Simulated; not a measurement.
# Bands of Li$_{3}$Sb

```yaml
crystal:
  lattice:
    - [0.00000, 3.27950, 3.27950]
    - [3.27950, 0.00000, 3.27950]
    - [3.27950, 3.27950, 0.00000]
  atoms:
    - { symbol: Li, position: [0.50000, 0.50000, 0.50000] }
    - { symbol: Li, position: [0.25000, 0.25000, 0.25000] }
    - { symbol: Li, position: [0.75000, 0.75000, 0.75000] }
    - { symbol: Sb, position: [0.00000, 0.00000, 0.00000] }
```

Atom numbers follow the list: Li1, Li2, Li3, Sb4.

The conventional cell has a = 6.559 Å, b = 6.559 Å, c = 6.559 Å, α = 90.00°, β = 90.00°, γ = 90.00°. Li (atom 1) is surrounded by 8 Li at 2.84 Å. Li (atom 2) has 4 Li at 2.84 Å and 4 Sb at 2.84 Å as nearest neighbours. Sb (atom 4) is surrounded by 8 Li at 2.84 Å.

The geometry is COD entry 1011380, unchecked; take it as a test cell. It is an old determination, and later ones may differ.

Spin–orbit coupling is left out, though it moves levels of the heavy atoms by tenths of an eV or more.

These are results of DFT, LDA, all-electron LAPW, scalar-relativistic, not measurements.

Settings: a Γ-centred 11×11×11 k mesh, Fermi–Dirac smearing of 0.08 eV, basis error target 0.5 meV/atom, no spin polarisation.

Points in fractions of the reciprocal vectors of this cell: Γ (0, 0, 0), X (0.5, 0, 0.5), U (0.625, 0.25, 0.625), K (0.375, 0.375, 0.75), L (0.5, 0.5, 0.5), W (0.5, 0.25, 0.75). The path runs Γ–X–U–K–Γ–L–W–X. Energies are in eV from the top of the valence band; (×n) counts levels within 4 meV of each other, which need not be degenerate by symmetry.

Q: List the levels at Γ between -20 and 2 eV.

A: -9.33, -0.01 (×3).

Q: List the levels at U between -20 and 2 eV.

A: -8.45, -3.03, -2.90, -1.77, 1.52.

Q: List the levels at L between -20 and 2 eV.

A: -8.69, -3.76, -0.65 (×2).

Q: What is the band gap?

A: 0.73 eV, indirect from the line K (0.375, 0.375, 0.75)–Γ to X (0.5, 0, 0.5).

Kohn–Sham gaps of semilocal functionals usually fall short of measured ones.

Time and hardware: the run behind this (4 atoms in its input) needed 12 s of wall time on one thread of Intel Xeon 6975P-C (Granite Rapids), with a peak memory of 0.38 GiB. The command was `dft run input.yaml --threads 1 --pin off --max-ram 4096MiB --backend cpu --events-out ev --progress --plain --runs-dir out`. The host was shared, so the time is rough. The program was a development build.
